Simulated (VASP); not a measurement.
# AgRhO2 (R-3m) in VASP: further runs

The runs below take AgRhO2 through single point, with PBE.

All numbers are computed with VASP 6.6.1; they aren't measurements. Logs are shortened: lines on timing, memory, paths and dates and some standing lists are left out, and cuts for length are marked.

## (1) Starting point

The structure is trigonal, space group R-3m (No. 166). Conventional cell: a = 3.118 Å, b = 3.118 Å, c = 18.999 Å, α = 90.00°, β = 90.00°, γ = 120.00°. Ag (site symmetry -3m) has 2 O at 2.15 Å as nearest neighbours. Rh (site symmetry -3m) is surrounded by 6 O at 2.07 Å. Around O (site symmetry 3m) lie 3 Rh at 2.07 Å and 1 Ag at 2.15 Å.

The cell comes from a database or a generator and needn't be the stable form of this composition.

## (2) Single point, PBE

INCAR

```
SYSTEM = AgRhO2
ALGO = Fast ; EDIFF = 1E-7
ENCUT = 520 ; GGA = PE
ISIF = 2 ; ISMEAR = 0
LASPH = .True. ; LCHARG = .False.
LREAL = .False. ; LWAVE = .False.
NELM = 60 ; PREC = Accurate
SIGMA = 0.1
```

KPOINTS

```
k-points
0
Gamma
  10 10 10
  0 0 0
```

POSCAR

```
AgRhO2
1.0
    1.5592178274      0.9002148324      6.3331222100
   -1.5592178274      0.9002148324      6.3331222100
    0.0000000000     -1.8004296647      6.3331222100
Ag Rh O
1 1 2
Direct
    0.0000000000      0.0000000000      0.0000000000
    0.5000000000      0.5000000000      0.5000000000
    0.1130250000      0.1130250000      0.1130250000
    0.8869750000      0.8869750000      0.8869750000
```

Potentials or basis: VASP PAW PBE potentials, release 64 (Ag, Rh_pv, O).

The run is started by

```console
$ cat potpaw_PBE.64/Ag/POTCAR potpaw_PBE.64/Rh_pv/POTCAR potpaw_PBE.64/O/POTCAR > POTCAR
$ mpirun -np 1 vasp_std > vasp.out
```

OUTCAR:

```text
SYSTEM = AgRhO2
   EDIFF = 1E-7
   ENCUT = 520
   GGA = PE
   ISIF = 2
   ISMEAR = 0
   LASPH = .True.
   LREAL = .False.
   NELM = 60
   PREC = Accurate

 ion  position               nearest neighbor table
   1  0.000  0.000  0.000-   3 2.15   4 2.15
   2  0.500  0.500  0.500-   3 2.07   4 2.07   3 2.07   3 2.07   4 2.07   4 2.07
   3  0.113  0.113  0.113-   2 2.07   2 2.07   2 2.07   1 2.15
   4  0.887  0.887  0.887-   2 2.07   2 2.07   2 2.07   1 2.15

  LATTYP: Found a trigonal (rhomboedric) cell.
 ALAT       =     6.5840704663
 COS(alpha) =     0.8878357031

  Lattice vectors:

 A1 = (   1.5592178274,   0.9002148324,   6.3331222100)
 A2 = (  -1.5592178274,   0.9002148324,   6.3331222100)
 A3 = (   0.0000000000,  -1.8004296647,   6.3331222100)

Analysis of symmetry for initial positions (statically):
=====================================================================
 Subroutine PRICEL returns:
 Original cell was already a primitive cell.

 Routine SETGRP: Setting up the symmetry group for a
 trigonal (rhombohedral) supercell.

 Subroutine GETGRP returns: Found 12 space group operations
 (whereof 12 operations were pure point group operations)
 out of a pool of 12 trial point group operations.

The static configuration has the point symmetry D_3d.

Analysis of symmetry for dynamics (positions and initial velocities):
=====================================================================
 Subroutine PRICEL returns:
 Original cell was already a primitive cell.

 Routine SETGRP: Setting up the symmetry group for a
 trigonal (rhombohedral) supercell.

 Subroutine GETGRP returns: Found 12 space group operations
 (whereof 12 operations were pure point group operations)
 out of a pool of 12 trial point group operations.

The dynamic configuration has the point symmetry D_3d.

 Subroutine INISYM returns: Found 12 space group operations
 (whereof 12 operations are pure point group operations),
 and found     1 'primitive' translations

----------------------------------------------------------------------------------------

                                     Primitive cell

  volume of cell :      53.3362

  direct lattice vectors                    reciprocal lattice vectors
     1.559217827  0.900214832  6.333122210     0.320673604  0.185140992  0.052633333
    -1.559217827  0.900214832  6.333122210    -0.320673604  0.185140992  0.052633333
     0.000000000 -1.800429665  6.333122210     0.000000000 -0.370281983  0.052633333

  length of vectors
     6.584070466  6.584070466  6.584070466     0.374004030  0.374004030  0.374004030

  position of ions in fractional coordinates (direct lattice)
     0.000000000  0.000000000  0.000000000
     0.500000000  0.500000000  0.500000000
     0.113025000  0.113025000  0.113025000
     0.886975000  0.886975000  0.886975000

  ion indices of the primitive-cell ions
   primitive index   ion index
                 1           1
                 2           2
                 3           3
                 4           4

----------------------------------------------------------------------------------------

 KPOINTS: k-points

Automatic generation of k-mesh.
 Grid dimensions read from file:
 generate k-points for:   10   10   10

 Generating k-lattice:

  Cartesian coordinates                     Fractional coordinates (reciprocal lattice)
     0.032067360  0.018514099  0.005263333     0.100000000  0.000000000  0.000000000
    -0.032067360  0.018514099  0.005263333     0.000000000  0.100000000  0.000000000
     0.000000000 -0.037028198  0.005263333     0.000000000  0.000000000  0.100000000

  Length of vectors
     0.037400403  0.037400403  0.037400403

  Shift w.r.t. Gamma in fractional coordinates (k-lattice)
     0.000000000  0.000000000  0.000000000

 Subroutine IBZKPT returns following result:
 ===========================================

 Found    116 irreducible k-points:

 Following reciprocal coordinates:
            Coordinates               Weight
  0.000000  0.000000  0.000000      1.000000
  0.100000 -0.000000 -0.000000      6.000000
  0.200000 -0.000000 -0.000000      6.000000
  0.300000  0.000000 -0.000000      6.000000
  0.400000 -0.000000  0.000000      6.000000
  0.500000  0.000000  0.000000      3.000000
[... 16 lines left out ...]
  0.300000  0.300000  0.000000      6.000000
  0.400000  0.300000  0.000000     12.000000
 [... further k-points ...]
   k-points           NKPTS =    116   k-points in BZ     NKDIM =    116   number of bands    NBANDS=     23
   number of dos      NEDOS =    301   number of ions     NIONS =      4
   total plane-waves  NPLWV = 125000
   dimension x,y,z NGX =    50 NGY =   50 NGZ =   50
   dimension x,y,z NGXF=   100 NGYF=  100 NGZF=  100
   ions per type =               1   1   2
   NGX,Y,Z   is equivalent  to a cutoff of  12.62, 12.62, 12.62 a.u.
   NGXF,Y,Z  is equivalent  to a cutoff of  25.25, 25.25, 25.25 a.u.
 SYSTEM =  AgRhO2
   PREC   = accura    normal or accurate (medium, high low for compatibility)
   ISTART =      0    job   : 0-new  1-cont  2-samecut
   ICHARG =      2    charge: 1-file 2-atom 10-const
   ISPIN  =      1    spin polarized calculation?
   LNONCOLLINEAR =      F non collinear calculations
   LSORBIT =      F    spin-orbit coupling
   LASPH  =      T    aspherical Exc in radial PAW
   ENCUT  =  520.0 eV  38.22 Ry    6.18 a.u.  12.24 12.24 12.24*2*pi/ulx,y,z
   NELM   =     60;   NELMIN=  2; NELMDL= -5     # of ELM steps
   EDIFF  = 0.1E-06   stopping-criterion for ELM
   LREAL  =      F    real-space projection
   EDIFFG = 0.1E-05   stopping-criterion for IOM
   NSW    =      0    number of steps for IOM
   IBRION =     -1    ionic relax: 0-MD 1-quasi-New 2-CG
   NFREE  =      0    steps in history (QN), initial steepest desc. (CG)
   ISIF   =      2    stress and relaxation
   ISYM   =      2    0-nonsym 1-usesym 2-fastsym
   POTIM  = 0.5000    time-step for ionic-motion
   TEBEG  =    0.0;   TEEND  =   0.0 temperature during run
   PSTRESS=    0.0 pullay stress
   NELECT =      38.0000    total number of electrons
   NUPDOWN=      -1.0000    fix difference up-down
   EMIN   =  10.00;   EMAX   =-10.00  energy-range for DOS
   EFERMI =   0.00;   METHOD = LEGACY
   ISMEAR =     0;   SIGMA  =   0.10  broadening in eV -4-tet -1-fermi 0-gaus
   EFERMI_NEDOS =   21; number of points for ismear=-14 and -15
   IALGO  =     68    algorithm
   IMIX   =      4    mixing-type and parameters
     AMIX     =   0.40;   BMIX     =  1.00
     AMIX_MAG =   1.60;   BMIX_MAG =  1.00
  volume/ion in A,a.u.               =      13.33        89.98
  Fermi-wavevector in a.u.,A,eV,Ry     =   1.462161  2.763085 29.088116  2.137916
  Thomas-Fermi vector in A             =   2.578408
   LORBIT       =      0    0 simple, 1 ext, 2 COOP (PROOUT), +10 PAW based schemes
   GGA     = PE    functional components
   LHFCALC =     F    Hartree Fock is set to
   AEXX    =    0.0000 exact exchange contribution
   IVDW    =     0    specifies the selected vdW correction
   LEPSILON=     F    determine dielectric tensor
   LRPA    =     F    only Hartree local field effects (RPA)
 non-spin polarized calculation
 RMM-DIIS sequential band-by-band and
 Gauss-broadening in eV      SIGMA  =   0.10
  energy-cutoff  :      520.00
  volume of cell :       53.34
 maximum number of plane-waves:      1456
 NGX is ok and might be reduce to    50
   NGX = 25   NGY = 25   NGZ = 25

 number of electron      38.0000002 magnetization

 Free energy of the ion-electron system (eV)
  ---------------------------------------------------
  ext. energy  EPLUGINS =         0.00000000
  ---------------------------------------------------
  free energy    TOTEN  =       -22.15338173 eV

  energy without entropy =      -22.15336862  energy(sigma->0) =      -22.15337518

 E-fermi :   6.2663     XC(G=0): -11.4362

 val. band max:        6.0342376107   @ k =  -0.2000   0.5000   0.2000
 cond. band min:       6.4681106382   @ k =   0.4000   0.4000   0.1000
 fundamental gap:      0.4338730275
 Fermi energy:         6.2663117009

 k-point     1 :       0.0000    0.0000    0.0000
  band No.  band energies     occupation
      1     -40.3962      2.00000
      2     -40.3962      2.00000
      3     -40.2954      2.00000
      4     -13.5098      2.00000
      5     -12.1971      2.00000
      6      -1.4549      2.00000
[... 15 lines left out ...]
     22       8.8893      0.00000
     23      11.6861      0.00000

 k-point     2 :       0.1000   -0.0000   -0.0000
  band No.  band energies     occupation
      1     -40.4101      2.00000
      2     -40.3994      2.00000
      3     -40.2931      2.00000
      4     -13.4246      2.00000
      5     -12.2313      2.00000
      6      -1.3332      2.00000
[... 15 lines left out ...]
     22       8.8205      0.00000
     23      12.0953      0.00000

 k-point     3 :       0.2000   -0.0000   -0.0000
  band No.  band energies     occupation
      1     -40.4464      2.00000
      2     -40.4077      2.00000
      3     -40.2871      2.00000
      4     -13.1977      2.00000
      5     -12.3185      2.00000
      6      -1.0094      2.00000
[... 15 lines left out ...]
     22       8.6774      0.00000
     23      12.9836      0.00000
[... 495 lines left out ...]
 k-point    23 :       0.3000    0.3000    0.0000
  band No.  band energies     occupation
      1     -40.4909      2.00000
      2     -40.4179      2.00000
      3     -40.2796      2.00000
      4     -12.9224      2.00000
      5     -12.4071      2.00000
      6      -0.9503      2.00000
[... 15 lines left out ...]
     22       9.0261      0.00000
     23      13.2876      0.00000

 k-point    24 :       0.4000    0.3000    0.0000
  band No.  band energies     occupation
      1     -40.5095      2.00000
      2     -40.4298      2.00000
      3     -40.2754      2.00000
      4     -12.7858      2.00000
      5     -12.4317      2.00000
      6      -0.8881      2.00000
[... 15 lines left out ...]
     22       9.2282      0.00000
     23      13.6644      0.00000

 [... further k-points ...]

------------------------ aborting loop because EDIFF is reached ----------------------------------------

  FORCE on cell =-STRESS in cart. coord.  units (eV):
  Direction    XX          YY          ZZ          XY          YZ          ZX
  --------------------------------------------------------------------------------------
  -------------------------------------------------------------------------------------
  Total       -0.7833571     -0.7833571     -1.0343659      0.0000000     -0.0000000      0.0000000
  in kB      -23.5314299    -23.5314299    -31.0715343      0.0000000     -0.0000000      0.0000000
  external PRESSURE =     -26.0447980 kB  Pullay stress =       0.0000000 kB

 VOLUME and BASIS-vectors are now :
 -----------------------------------------------------------------------------
  energy-cutoff  :      520.00
  volume of cell :       53.34
      direct lattice vectors                 reciprocal lattice vectors
     1.559217827  0.900214832  6.333122210     0.320673604  0.185140992  0.052633333
    -1.559217827  0.900214832  6.333122210    -0.320673604  0.185140992  0.052633333
     0.000000000 -1.800429665  6.333122210     0.000000000 -0.370281983  0.052633333

 POSITION                                       TOTAL-FORCE (eV/Angst)
 -----------------------------------------------------------------------------------
      0.00000      0.00000      0.00000         0.000000     -0.000000     -0.000000
      0.00000      0.00000      9.49968        -0.000000      0.000000     -0.000000
      0.00000      0.00000      2.14740         0.000000      0.000000      0.140167
      0.00000      0.00000     16.85196         0.000000     -0.000000     -0.140167
 -----------------------------------------------------------------------------------
    total drift:                               -0.000000     -0.000000      0.000000

  FREE ENERGIE OF THE ION-ELECTRON SYSTEM (eV)
  ---------------------------------------------------
  free  energy   TOTEN  =       -22.1533817341 eV

  energy  without entropy=      -22.1533686217  energy(sigma->0) =      -22.15337518
```

It took 9.5 min on 1 thread of Intel Xeon Platinum 8488C (Sapphire Rapids), shared host; peak memory 0.45 GiB.

What came out:

```yaml
Free_energy: -22.1534 eV
Pressure: -2.6 GPa
Largest_force: 0.140 eV/Å
Band_gap_on_the_k_mesh: 0.43 eV, indirect (least direct gap 0.61 eV)
```

Forces in eV/Å, atoms in the order of the input:
```
Ag   0.000  0.000  0.000
Rh   0.000  0.000  0.000
O    0.000  0.000  0.140
O    0.000  0.000 -0.140
```

Stress tensor (GPa, compression positive):
```
-2.35  0.00  0.00
 0.00 -2.35  0.00
 0.00  0.00 -3.11
```

Levels at points of the mesh, in eV from the valence-band top:
```csv
k point,band 15,band 16,band 17,band 18,band 19,band 20,band 21,band 22,band 23
"(0.00, 0.00, 0.00)",-2.71,-2.71,-1.51,-1.51,-0.94,1.23,2.86,2.86,5.65
"(0.50, 0.00, 0.00)",-2.62,-1.41,-1.25,-0.69,-0.41,1.96,2.63,2.67,5.34
"(0.50, 0.50, 0.00)",-2.78,-2.23,-0.92,-0.69,-0.29,1.91,2.55,2.76,5.92
"(0.50, 0.50, 0.50)",-2.07,-2.07,-1.53,-1.53,-0.02,1.95,2.72,2.72,4.10
```

## (3) Single point, PBE

run.py

```python
from ase.calculators.vasp import Vasp
from ase.dft.bandgap import bandgap
from ase.io import read

atoms = read('AgRhO2.cif', primitive_cell=True, subtrans_included=False)
calc = Vasp(
    directory='calc',
    xc='pbe',
    pp='PBE',
    setups='materialsproject',
    prec='Accurate',
    encut=520,
    ediff=1e-06,
    ismear=0,
    sigma=0.1,
    lreal=False,
    lasph=True,
    nelm=60,
    algo='Normal',
    isif=2,
    lwave=False,
    lcharg=False,
    kpts=[10, 10, 10],
    gamma=True,
    nbands=27,
)
atoms.calc = calc

print('energy (eV):', atoms.get_potential_energy())
print('free energy (eV):', atoms.get_potential_energy(force_consistent=True))
print('forces (eV/A):')
print(atoms.get_forces())
print('stress (eV/A^3, Voigt):', atoms.get_stress())
print('Fermi level (eV):', calc.get_fermi_level())
gap, top, bottom = bandgap(calc)
print('band gap (eV):', gap, 'from (spin, k, band)', top, 'to', bottom)
```

AgRhO2.cif

```cif
data_AgRhO2
_cell_length_a 3.11843565
_cell_length_b 3.11843565
_cell_length_c 18.99936663
_cell_angle_alpha 90.00000000
_cell_angle_beta 90.00000000
_cell_angle_gamma 120.00000000
_space_group_name_H-M_alt 'R-3m'
_space_group_name_Hall '-R 3 2"'
_space_group_IT_number 166
loop_
_space_group_symop_operation_xyz
'x,y,z'
'-x,-y,-z'
'-y,x-y,z'
'y,-x+y,-z'
'-x+y,-x,z'
'x-y,x,-z'
'y,x,-z'
'-y,-x,z'
'x-y,-y,-z'
'-x+y,y,z'
'-x,-x+y,-z'
'x,x-y,z'
'x+2/3,y+1/3,z+1/3'
'-x+2/3,-y+1/3,-z+1/3'
'-y+2/3,x-y+1/3,z+1/3'
'y+2/3,-x+y+1/3,-z+1/3'
'-x+y+2/3,-x+1/3,z+1/3'
'x-y+2/3,x+1/3,-z+1/3'
'y+2/3,x+1/3,-z+1/3'
'-y+2/3,-x+1/3,z+1/3'
'x-y+2/3,-y+1/3,-z+1/3'
'-x+y+2/3,y+1/3,z+1/3'
'-x+2/3,-x+y+1/3,-z+1/3'
'x+2/3,x-y+1/3,z+1/3'
'x+1/3,y+2/3,z+2/3'
'-x+1/3,-y+2/3,-z+2/3'
'-y+1/3,x-y+2/3,z+2/3'
'y+1/3,-x+y+2/3,-z+2/3'
'-x+y+1/3,-x+2/3,z+2/3'
'x-y+1/3,x+2/3,-z+2/3'
'y+1/3,x+2/3,-z+2/3'
'-y+1/3,-x+2/3,z+2/3'
'x-y+1/3,-y+2/3,-z+2/3'
'-x+y+1/3,y+2/3,z+2/3'
'-x+1/3,-x+y+2/3,-z+2/3'
'x+1/3,x-y+2/3,z+2/3'
loop_
_atom_site_label
_atom_site_type_symbol
_atom_site_symmetry_multiplicity
_atom_site_Wyckoff_symbol
_atom_site_fract_x
_atom_site_fract_y
_atom_site_fract_z
_atom_site_occupancy
Ag1 Ag 3 a 0.0000000000 0.0000000000 0.0000000000 1
Rh1 Rh 3 b 0.3333333333 0.6666666667 0.1666666667 1
O1 O 6 c 0.0000000000 0.0000000000 0.1130250000 1
```

Potentials or basis: VASP PAW PBE potentials, release 64 (Rh_pv, Ag, O).

The run is started by

```console
$ python run.py
```

Run time: 8.4 min. Hardware: 1 thread of Intel Xeon Platinum 8488C (Sapphire Rapids), shared host; peak memory 0.45 GiB.

The run converged. Its results:

```yaml
Free_energy: -22.1534 eV
Pressure: -2.6 GPa
Largest_force: 0.140 eV/Å
Band_gap_on_the_k_mesh: 0.43 eV, indirect (least direct gap 0.61 eV)
```

Forces on the atoms (eV/Å):
```
Rh   0.000  0.000  0.000
Ag   0.000  0.000  0.000
O    0.000  0.000  0.140
O    0.000  0.000 -0.140
```

Stress tensor (GPa, compression positive):
```
-2.38  0.00  0.00
 0.00 -2.38  0.00
 0.00  0.00 -3.14
```

Levels at points of the mesh, in eV from the valence-band top:
```tsv
k point	band 16	band 17	band 18	band 19	band 20	band 21	band 22	band 23
(0.00, 0.00, 0.00)	-2.71	-1.51	-1.51	-0.94	1.23	2.86	2.86	5.65
(0.50, 0.00, 0.00)	-1.41	-1.25	-0.69	-0.41	1.96	2.63	2.67	5.34
(0.50, 0.50, 0.00)	-2.23	-0.92	-0.69	-0.29	1.91	2.55	2.76	5.92
(0.50, 0.50, 0.50)	-2.07	-1.53	-1.53	-0.02	1.95	2.72	2.72	4.10
```

## (4) Single point, PBE

INCAR

```
PREC = Accurate
ENCUT = 500
EDIFF = 1E-6
ISMEAR = 0
SIGMA = 0.02
LREAL = False
LASPH = True
NELM = 60
ALGO = Fast
ISIF = 2
LWAVE = False
LCHARG = True
GGA = PE
LELF = True
LVHAR = True
```

KPOINTS

```
Automatic mesh
0
Gamma
  5 5 5
```

POSCAR is that of step 2.

Potentials or basis: VASP PAW PBE potentials, release 64 (Ag_GW, Rh_GW, O_GW).

The run is started by

```console
$ cat potpaw_PBE.64/Ag_GW/POTCAR potpaw_PBE.64/Rh_GW/POTCAR potpaw_PBE.64/O_GW/POTCAR > POTCAR
$ mpirun -np 1 vasp_std > vasp.out
```

It took 2.3 min on 1 thread of AMD EPYC 7R43 (Zen 3), shared host; peak memory 0.33 GiB.

It converged, with:

| Property | Result |
| --- | --- |
| Free energy | -22.2151 eV |
| Pressure | -3.1 GPa |
| Largest force | 0.143 eV/Å |
| Band gap on the k mesh | 0.91 eV, indirect (least direct gap 1.07 eV) |

Forces in eV/Å, atoms in the order of the input:
```
Ag   0.000  0.000  0.000
Rh   0.000  0.000  0.000
O    0.000  0.000  0.143
O    0.000  0.000 -0.143
```

Stress tensor (GPa, compression positive):
```
-2.82  0.00  0.00
 0.00 -2.82  0.00
 0.00  0.00 -3.70
```

Levels at points of the mesh, in eV from the valence-band top:
| k point | band 12 | band 13 | band 14 | band 15 | band 16 | band 17 | band 18 | band 19 | band 20 |
| --- | --- | --- | --- | --- | --- | --- | --- | --- | --- |
| (0.00, 0.00, 0.00) | -2.66 | -2.66 | -1.47 | -1.47 | -0.89 | 1.29 | 2.89 | 2.89 | 5.70 |

Caveat: the k mesh is coarse (spacing up to 0.47 Å⁻¹), so the values aren't converged; the cutoff is under 1.25 times the usual one of these potentials, so pressure, stress and relaxed cells hold a basis-set (Pulay) error; an odd mesh through Γ misses points on the zone boundary, where band edges often lie.

## (5) The runs side by side

| potentials or basis | k mesh | cutoff (eV) | smearing | mesh quality | gap on the mesh (eV) | pressure (GPa) | largest force (eV/Å) |
| --- | --- | --- | --- | --- | --- | --- | --- |
| VASP PAW PBE potentials, release 64 (Ag, Rh_pv, O) | 10 × 10 × 10 | 520 | gaussian 0.1 eV | not flagged | 0.43 | -2.6 | 0.14 |
| VASP PAW PBE potentials, release 64 (Rh_pv, Ag, O) | 10 × 10 × 10 | 520 | gaussian 0.1 eV | not flagged | 0.43 | -2.6 | 0.14 |
| VASP PAW PBE potentials, release 64 (Ag_GW, Rh_GW, O_GW) | 5 × 5 × 5 | 500 | gaussian 0.02 eV | coarse | 0.91 | -3.1 | 0.14 |

Alike in all rows: task single point; level PBE; no spin polarisation; cell as given.

Caveats: some runs use coarse meshes; the cutoff is under 1.25 times the usual one of these potentials, so pressure, stress and relaxed cells hold a basis-set (Pulay) error (some runs); an odd mesh through Γ misses points on the zone boundary, where band edges often lie (some runs).

Absolute energies hang on the potentials; compare differences alone.
